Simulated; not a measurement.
Computed with DFT, PBE, PAW with the program's default frozen-core files, scalar-relativistic.

Each compound is held at the geometry listed; prototypes and MP cells needn't be known phases (conventional cell, sites, settings):

Y2In: P6_3/mmc, a = 5.37 Å, b = 5.37 Å, c = 6.79 Å, α = 90.00°, β = 90.00°, γ = 120.00°; Y 2d (0.333 0.667 0.750), Y 2a (0.000 0.000 0.000), In 2c (0.333 0.667 0.250); COD 1539401, reported; 7×7×5 k mesh, smearing 0.05 eV, no spin
YGa2: P6/mmm, a = 4.21 Å, b = 4.21 Å, c = 4.11 Å, α = 90.00°, β = 90.00°, γ = 120.00°; Y 1a (0.000 0.000 0.000), Ga 2d (0.333 0.667 0.500); COD 1523309, reported; 9×9×8 k mesh, smearing 0.05 eV, no spin
YB2: P6/mmm, a = 3.30 Å, b = 3.30 Å, c = 3.85 Å, α = 90.00°, β = 90.00°, γ = 120.00°; Y 1a (0.000 0.000 0.000), B 2d (0.333 0.667 0.500); COD 1510853, reported; 11×11×9 k mesh, smearing 0.03 eV, no spin

Semilocal functionals give too small gaps and can close them; gaps under 0.4 eV may also close off the mesh.

Spin–orbit coupling is left out, though it moves levels of the heavy atoms by tenths of an eV or more.

The table gives the Bader charge on Y.

```
               compound   charge   gap
Y2In (P6_3/mmc, site d)        ?  none
          YGa2 (P6/mmm)  +1.53 e  none
           YB2 (P6/mmm)  +1.56 e  none
Y2In (P6_3/mmc, site a)        ?  none
```

(1) Give the missing entry: row "Y2In (P6_3/mmc, site a)", column "charge".

(2) Give the missing entry: row "Y2In (P6_3/mmc, site d)", column "charge".

## Answers

(1) +0.97 e.

(2) +1.14 e.

Time and hardware: 3 timed runs behind this (inputs of 3 to 6 atoms) took 18 to 21 s of wall time each, on 1 to 2 threads (processor not recorded). The program was a development build.
